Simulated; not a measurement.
The system is TaS2.

```
Ta S
1.0
     3.33852    0.00000    0.00000
    -1.66926    2.89124    0.00000
     0.00000    0.00000   12.55107
Ta S
2 4
Direct
  0.00000 0.00000 0.75000
  0.00000 0.00000 0.25000
  0.33333 0.66667 0.37347
  0.66667 0.33333 0.87347
  0.66667 0.33333 0.62653
  0.33333 0.66667 0.12653
```

The cell is a database's computed one.

| Item | Value |
| --- | --- |
| Program | unnamed code |
| Task | relaxation of cell and atoms |
| Functional | PBEsol |
| Dispersion | D3(BJ) |
| Potentials or basis | built-in PAW |
| Cutoff | 420 eV (not typed: the program's choice for these potentials) |
| k mesh | 9 × 9 × 3 |
| Occupations | fermi-dirac, width 0.05 eV |
| Spin | no spin polarisation |

At the start: volume 20.19 Å³/atom.

Where does the relaxation end?

It ends after 8 steps and the volume is 17.23 Å³/atom (-14.7 %); space group P6_3/mmc (No. 194, to 0.05 Å).

The path:
| step | energy change (eV) | largest force (eV/Å) | volume (Å³) |
| --- | --- | --- | --- |
| 1 | 0.0000 | 0.0523 | 121.15 |
| 2 | -0.1225 | 0.1977 | 105.18 |
| 3 | -0.3257 | 0.1665 | 104.01 |
| 4 | -0.3291 | 0.2291 | 103.50 |
| 5 | -0.3364 | 0.0359 | 102.09 |
| 6 | -0.3398 | 0.0292 | 103.87 |
| 7 | -0.3404 | 0.0013 | 103.38 |
| 8 | -0.3390 | 0.0017 | 103.38 |

Final structure:
```
Ta S
1.0
     3.25817    0.00000    0.00000
    -1.62908    2.82166    0.00000
     0.00000    0.00000   11.24484
Ta S
2 4
Cartesian
  0.0000 0.0000 8.4336
  0.0000 0.0000 2.8112
  0.0000 1.8811 4.3711
  1.6291 0.9406 9.9935
  1.6291 0.9406 6.8738
  0.0000 1.8811 1.2514
```

Caveat: the plane-wave basis is chosen anew once the cell has moved, so the energies of steps on either side of that aren't comparable; the PAW data sets come from PBE, with cores solved anew for the run's functional, which leaves a small shift of forces and pressure.

The PBEsol+D3(BJ) cell relaxation behind this (6 atoms in its input) took 80 s of wall time on 2 threads of Intel Xeon at 2.5 GHz (Skylake/Cascade Lake), with a peak memory of 0.45 GiB. Command: `dft run input.yaml --threads 2 --pin off --max-ram 5632MiB --backend cpu --events-out ev --progress --plain --runs-dir out`. The host was shared, so the time is rough. The program was a development build.
